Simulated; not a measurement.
WSeS: relaxation of cell and atoms with PBE

Slab: WSeS, a slab with vacuum.

```
CELL_PARAMETERS angstrom
3.24783 0.00000 0.00000
-1.62392 2.81270 0.00000
0.00000 0.00000 22.77338
ATOMIC_POSITIONS crystal
W 0.33333 0.66667 0.45132
W 0.00000 0.00000 0.15055
Se 0.00000 0.00000 0.37720
Se 0.00000 0.00000 0.52538
S 0.33333 0.66667 0.21810
S 0.33333 0.66667 0.08305
```

| Item | Value |
| --- | --- |
| Program | unnamed code |
| Task | relaxation of cell and atoms |
| Functional | PBE |
| Potentials or basis | built-in PAW |
| Cutoff | 420 eV (not typed: the program's choice for these potentials) |
| k mesh | 9 × 9 × 2 |
| Occupations | fermi-dirac, width 0.05 eV |
| Spin | no spin polarisation |

```yaml
Relaxed_volume: 35.29 Å³/atom
Relaxed_cell: a = 3.251 Å, b = 3.251 Å, c = 23.133 Å, α = 90.00°, β = 90.00°, γ = 120.00°
Space_group_after_relaxing_to_0.05_Å: P3m1 (No. 156)
Energy_gained_by_relaxing: 2.6 meV/atom
Ionic_steps: 8
Band_gap_on_the_k_mesh: 0.76 eV, direct
```

The path:
```
step  energy change (eV)  largest force (eV/Å)  volume (Å³)
   1              0.0000                0.3345       208.04
   2             -0.0040                0.3568       209.02
   3             -0.0135                0.0370       210.48
   4             -0.0146                0.0163       210.24
   5             -0.0152                0.0174       210.71
   6             -0.0155                0.0031       211.45
   7             -0.0155                0.0003       211.75
   8             -0.0159                0.0003       211.75
```

Final structure:
```
CELL_PARAMETERS angstrom
3.25110 0.00000 0.00000
-1.62555 2.81554 0.00000
0.00000 0.00000 23.13331
ATOMIC_POSITIONS crystal
W 0.33333 0.66667 0.46354
W 0.00000 0.00000 0.13833
Se 0.00000 0.00000 0.38985
Se 0.00000 0.00000 0.53721
S 0.33333 0.66667 0.20531
S 0.33333 0.66667 0.07136
```

Levels at points of the mesh, in eV from the valence-band top:
| k point | band 33 | band 34 | band 35 | band 36 | band 37 | band 38 | band 39 | band 40 |
| --- | --- | --- | --- | --- | --- | --- | --- | --- |
| (0.00, 0.00, 0.00) | -1.05 | -1.05 | -0.68 | -0.46 | 1.96 | 1.96 | 2.18 | 2.18 |
| (0.00, 0.00, -0.50) | -1.05 | -1.05 | -0.68 | -0.46 | 1.96 | 1.96 | 2.18 | 2.18 |

Run time: 110 s on 2 threads of Intel(R) Xeon(R) Processor @ 2.70GHz (shared host), peak memory 0.61 GiB.

Caveat: odd divisions of the mesh miss points on the zone boundary, where band edges often lie, so the gap on the mesh can be too wide; the plane-wave basis is chosen anew once the cell has moved, so the energies of steps on either side of that aren't comparable; spin-orbit coupling is left out, which moves the levels of the heavy elements. A hybrid or GW would open this gap; PBE tends to underestimate it.
